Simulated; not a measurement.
Ge: a sweep of one setting

```
Ge
1.0
    -2.57449    2.57449    1.39741
     2.57449   -2.57449    1.39741
     2.57449    2.57449   -1.39741
Ge
2
Cartesian
  2.5745 0.0000 0.6987
  0.0000 0.0000 1.3974
```

Atoms are numbered in the order listed.

The cell is the one relaxed in the Materials Project (mp-78), not relaxed further here; entries there can be hypothetical.

The calculation used DFT, r2SCAN, all-electron LAPW, scalar-relativistic.

Numerical set-up: a Γ-centred 16×16×16 k mesh, Fermi–Dirac smearing of 0.05 eV, basis error target 0.5 meV/atom, no spin polarisation. One setting is then changed at a time.

```csv
filling,energy at zero smearing less the base's (meV/atom),P (GPa),cutoff chosen (eV)
Fermi–Dirac 0.05 eV (base),0.0,0.51,276
tetrahedron,1.0,–,276
cold 0.15 eV,0.0,0.52,276
Gaussian 0.2 eV,0.0,0.54,276
Gaussian 0.05 eV,0.1,0.49,276
Fermi–Dirac 0.28 eV,?,?,276
```

Task: What belongs in the row "Fermi–Dirac 0.28 eV", column "P (GPa)"?

Result: 0.99.

Task: What belongs in the row "Fermi–Dirac 0.28 eV", column "energy at zero smearing less the base's (meV/atom)"?

Result: 1.7.

Timing: 6 timed runs behind this (inputs of 2 atoms) needed 87 s to 1.9 min of wall time each (median 1.8 min), on one thread (processor not recorded). Launch command: `dft run input.yaml --threads 1 --pin off --max-ram 2048MiB --backend cpu --events-out ev --progress --plain --runs-dir out`. The program was a development build.
